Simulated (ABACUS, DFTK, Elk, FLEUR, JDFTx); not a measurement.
# KI: energy against volume and a worked fit

```
I K
1.0
     0.00000    3.53277    3.53277
     3.53277    0.00000    3.53277
     3.53277    3.53277    0.00000
I K
1 1
Direct
  0.50000 0.50000 0.50000
  0.00000 0.00000 0.00000
```

The cell was scaled at fixed shape and fractions and run with JDFTx, PseudoDojo-SR-PBEsol-0.4.1-standard with smoothed tails, cutoff 1007 eV; PBEsol, k mesh 7 × 7 × 7 on the cell of 2 atoms, fermi-dirac occupations of 0.05 eV, no spin polarisation, no spin-orbit coupling. Energies are those that the program minimises, any entropy of the smearing included.

```csv
V (Å³/atom),energy over the lowest row (meV/atom)
41.4453,2.205
42.3272,?
43.2090,0.000
44.0908,0.989
44.9726,3.160
45.8544,6.374
46.7362,10.510
```

Q: Fit the third-order Birch-Murnaghan form, give V0, B0 and B′, and predict the energy left open.

A: With y = (V0/V)^(2/3), E = E0 + (9 V0 B0/16) [(y - 1)³ B′ + (y - 1)² (6 - 4y)]. Least squares through the rows shown give V0 = 42.9821 Å³/atom, E0 = -0.045 meV, B0 = 12.20 GPa (1 eV/Å³ = 160.218 GPa) and B′ = 5.01, with a largest miss of 0.001 meV. At V = 42.3272 the form with these constants gives 0.347 meV; the run gave 0.347 meV an atom. Other set-ups at this level, from all their volumes (Å³/atom, GPa): ABACUS, PseudoDojo NC SR 0.4.1 PBEsol standard, plane waves: V0 42.988, B0 12.18; DFTK, PseudoDojo SR PBEsol 0.4.1 standard (PBEsol): V0 42.980, B0 12.2; Elk, all-electron APW+lo, large basis: V0 43.009, B0 12.2; FLEUR, all-electron, FLAPW: V0 43.009, B0 12.21.

Wall times with 2 atoms in the input, where recorded: PBEsol single point in Elk, 5 min on 4 threads of Arm Neoverse V1. The hosts were shared with other jobs.
